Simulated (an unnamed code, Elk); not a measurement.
## What spin–orbit coupling does to the bands of NbB2

```
CELL_PARAMETERS angstrom
3.11109 0.00000 0.00000
-1.55555 2.69429 0.00000
0.00000 0.00000 3.34521
ATOMIC_POSITIONS crystal
Nb 0.00000 0.00000 0.00000
B 0.33333 0.66667 0.50000
B 0.66667 0.33333 0.50000
```

Atoms are numbered in the order listed.

The cell is the one relaxed in the Materials Project (mp-450), not relaxed further here; entries there can be hypothetical.

Spin polarisation is left out, and whether a magnetic state lies lower isn't shown here.

Methods: DFT, PBE, all-electron APW+lo, Dirac cores, scalar-relativistic bands (Elk 11.2.3 with local patches); DFT, PBE, all-electron APW+lo, Dirac cores, scalar-relativistic bands with second-variational spin-orbit coupling (Elk 11.2.3 with local patches).

Numerical set-up: a Γ-centred 11×11×9 k mesh, Fermi–Dirac smearing of 0.0816 eV, R·Kmax = 8 on the mean sphere radius, lmax = 10, no spin polarisation; the unnamed code's LAPW agrees with Elk's plain run of this crystal in finding no gap (where the two part, Elk's levels and gaps are left out).

Levels between -6 and 4 eV, each run counted from its own valence-band top where it has a gap, else its Fermi level. Scalar levels are listed once for both spins; with the coupling every spinor state is counted. Levels near the edges of the range can cross them.

(1) At Γ (0.000, 0.000, 0.000) the scalar-relativistic levels are -4.20 (×3), -3.18, 1.23 (×2), 3.04 (×2). What are they with spin–orbit coupling?

(2) At A (0.000, 0.000, 0.500) the scalar-relativistic levels are -1.90 (×2), -1.67 (×2), -1.13 (×2), 0.54. What are they with spin–orbit coupling?

## Answers

(1) -4.23 (×2), -4.20 (×2), -4.18 (×2), -3.18 (×2), 1.19 (×2), 1.27 (×2), 2.98 (×2), 3.09 (×2).

(2) -1.90 (×4), -1.69 (×2), -1.65 (×2), -1.18 (×2), -1.06 (×2), 0.54 (×2).

Wall-clock times with 3 atoms in the input: unnamed code, 32 s, on one thread (processor not recorded). The unnamed code was a development build.
